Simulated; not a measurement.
Runs of the program on HfTe2. Symmetry: P-3m1, No. 164, trigonal system. Conventional cell: a = 3.992 Å, b = 3.992 Å, c = 7.032 Å, α = 90.00°, β = 90.00°, γ = 120.00°. Around Hf (site symmetry -3m) lie 6 Te at 2.89 Å. Te (site symmetry 3m) is surrounded by 3 Hf at 2.89 Å. The cell is a database's computed one.

```tsv
task	level	cell	k mesh	cutoff (eV)	smearing	points for each segment of the path	mesh quality	gap on the mesh (eV)	pressure (GPa)	relaxed volume (Å³/atom)	largest force (eV/Å)
single point	PBEsol	as given	8 × 8 × 4	420	gaussian 0.1 eV	-	not flagged	none	-2.0	-	(a)
band structure	r2SCAN0	as given	4 × 4 × 2	500	fermi-dirac 0.05 eV	4	coarse	0.91	0.8	-	0.11
relaxation of cell and atoms	revPBE+D3(BJ)	relaxed	8 × 8 × 4	420	fermi-dirac 0.05 eV	-	not flagged	none	0.0	27.72	-
band structure	RPBE	as given	8 × 8 × 4	420	gaussian 0.01 eV	14	not flagged	none	(c)	-	0.32
relaxation of cell and atoms	PBEsol+D4	relaxed	8 × 8 × 4	420	fermi-dirac 0.05 eV	-	not flagged	-	0.0	(b)	-
```

Alike in all rows: potentials or basis built-in PAW; no spin polarisation.

Question: Fill in the values left out.

Answer: (a) 0.01; (b) 27.51; (c) 2.4.

Caveats: some runs use coarse meshes; the PAW data sets come from PBE, with cores solved anew for the run's functional, which leaves a small shift of forces and pressure; this functional lacks dispersion, which binds the layers, so the pressure and a relaxed spacing across them are unreliable (some runs); spin-orbit coupling is left out, which moves the levels of the heavy elements (some runs); the plane-wave basis is chosen anew once the cell has moved, so the energies of steps on either side of that aren't comparable (some runs); the thresholds are loose for stress (some runs).

A k mesh can miss the band edges, and the runs leave out spin-orbit coupling on Hf, Te.

A gap of «none» marks a metal or a gap under the smearing width.

Runs at the PBE level aren't shown here.

Wall-clock times with 3 atoms in the input: PBEsol single point, 7.2 s; RPBE band structure, 21 s; PBEsol+D4 cell relaxation, 71 s; revPBE+D3(BJ) cell relaxation, 81 s; r2SCAN0 band structure, 11 min. They ran on 2 threads of Intel Xeon at 2.5 GHz (Skylake/Cascade Lake). Launch command: `dft run input.yaml --threads 2 --pin off --max-ram 5632MiB --backend cpu --events-out ev --progress --plain --runs-dir out`. This isn't a like-for-like benchmark. The hosts were shared, so the times are rough. The program was a development build.
